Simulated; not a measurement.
# Cr2B: computed properties

Level of theory: DFT PBEsol, scalar-relativistic, plane waves, PAW.

Plane waves to 420 eV, a k mesh through Γ of 12×12×12 on the computed 6-atom cell and Gaussian smearing (0.10 eV); no spin polarisation.

The structure is relaxed at this level of theory with its symmetry kept. Whether it is the stable form of this composition wasn't checked.

```cif
data_structure
_symmetry_space_group_name_H-M 'I4/mcm'
_symmetry_Int_Tables_number 140
_cell_length_a 5.0854
_cell_length_b 5.0854
_cell_length_c 4.2342
_cell_angle_alpha 90.000
_cell_angle_beta 90.000
_cell_angle_gamma 90.000
_cell_volume 109.50
loop_
_atom_site_label
_atom_site_type_symbol
_atom_site_symmetry_multiplicity
_atom_site_Wyckoff_symbol
_atom_site_fract_x
_atom_site_fract_y
_atom_site_fract_z
_atom_site_occupancy
Cr1 Cr 8 h 0.16539 0.66539 0.00000 1
B1 B 4 a 0.00000 0.00000 0.25000 1
```

| Item | Value |
| --- | --- |
| Space group | I4/mcm (No. 140) |
| Volume per atom | 9.13 Å³ |
| Formation energy from the elements' standard states (uncorrected) | -0.423 eV/atom |
| Kohn–Sham band gap | none (metal) |
| Density of states at the Fermi level | 4.59 states/eV per cell |
| Löwdin character within 0.5 eV of the Fermi level | Cr 3d 93 % |
| Bulk modulus | 314 GPa |
| Its pressure derivative | 4.1 |
| Bader charges (e) | Cr (4 in the cell) 0.47, B (2 in the cell) -0.95 |

A ferromagnetic start lost its moments in a first run, so spin was left out; other magnetic orders weren't tried.

Run times: 8 of the runs behind this (inputs of 2 to 12 atoms) needed 0.59 to 52 s of wall time each (median 31 s), on 2 to 8 threads of Arm Neoverse V2 (where recorded). Of these: PBEsol fixed-volume relaxation (4 runs), 30 to 34 s each on 2 threads; PBEsol cell relaxation, 32 s on 2 threads; PBEsol single point, 52 s on 2 threads. This isn't a like-for-like benchmark. Some hosts were shared, and the program was a development build.
